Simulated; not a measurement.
# LuTe: from a first cell to all-electron results

Aim: relax LuTe, then solve it with and without frozen cores. The runs shown use PAW, LAPW and crystal datasets. Its runs: cell and atoms relaxed (PAW); the reference run (LAPW, PAW and crystal datasets).

Method: DFT PBE, with the methods named in each step.

## Step 1: The system as given

It takes space group Fm-3m (No. 225, cubic). Conventional cell: a = 5.961 Å, b = 5.961 Å, c = 5.961 Å, α = 90.00°, β = 90.00°, γ = 90.00°. Lu (site symmetry m-3m) is surrounded by 6 Te at 2.98 Å. Around Te (site symmetry m-3m) lie 6 Lu at 2.98 Å.

Coordinates:

```xyz
2
Lattice="0.0000 2.9805 2.9805 2.9805 0.0000 2.9805 2.9805 2.9805 0.0000" Properties=species:S:1:pos:R:3 pbc="T T T"
Lu    0.0000    0.0000    0.0000
Te    2.9805    2.9805    2.9805
```

Atoms are numbered in the order of the input: Lu1, Te2.

## Step 2: Cell and atoms relaxed, PAW

Input file input.yaml:

```yaml
crystal:
  lattice:
    - [0.0, 2.9805, 2.9805]
    - [2.9805, 0.0, 2.9805]
    - [2.9805, 2.9805, 0.0]
  atoms:
    - { symbol: Lu, position: [0.0, 0.0, 0.0] }
    - { symbol: Te, position: [0.5, 0.5, 0.5] }
kpoints:
  mp_grid: { grid: [12, 12, 12] }
scf:
  occupations: { method: fermi_dirac, width: 0.05 }
hamiltonian:
  xc: pbe
  pseudopotentials: { kind: paw }
output:
  forces: true
  stress: true
  write_density: true
  write_potential: true
  elf: true
  volumetric_format: npy
relax:
  f_tol: 0.005
  max_steps: 50
  cell: {}
```

Started as:

```bash
$ dft run input.yaml --threads 1 --pin off --max-ram 2048MiB --backend cpu --events-out ev --progress --plain --runs-dir out
```

The runs that follow: The relaxed cell, LAPW; The relaxed cell, PAW; The relaxed cell, crystal datasets.

What does the calculation give? Wanted: volume, relaxed; gap.

The runs gave:

```
             quantity                  value
volume, relaxed (PAW)  27.626 Å³/atom, Fm-3m
           gap (LAPW)                   none
```

Relaxing changes the volume by +4.3 %, to 27.63 Å³/atom. With 59 electrons in the bands of a cell, and no spin, a band must be partly filled: it is a metal at this level. Within 0.3 eV of the Fermi level the largest projected share is Lu 5d (82 %). The projection holds only the free atom's occupied shells (Lu 6s, Lu 5d, Lu 4f, Te 5s, Te 5p in this range). PAW lies less than 0.01 GPa from LAPW in pressure. Spin-orbit coupling is left out, though the cell holds Lu; in elements this heavy it can shift bands and gaps by tenths of an eV.

Timing: 4 timed runs behind this (inputs of 2 atoms) took 5.7 to 24 s of wall time each, on one thread of Intel Xeon 6975P-C (Granite Rapids). The hosts were shared with other jobs. The program was a development build.
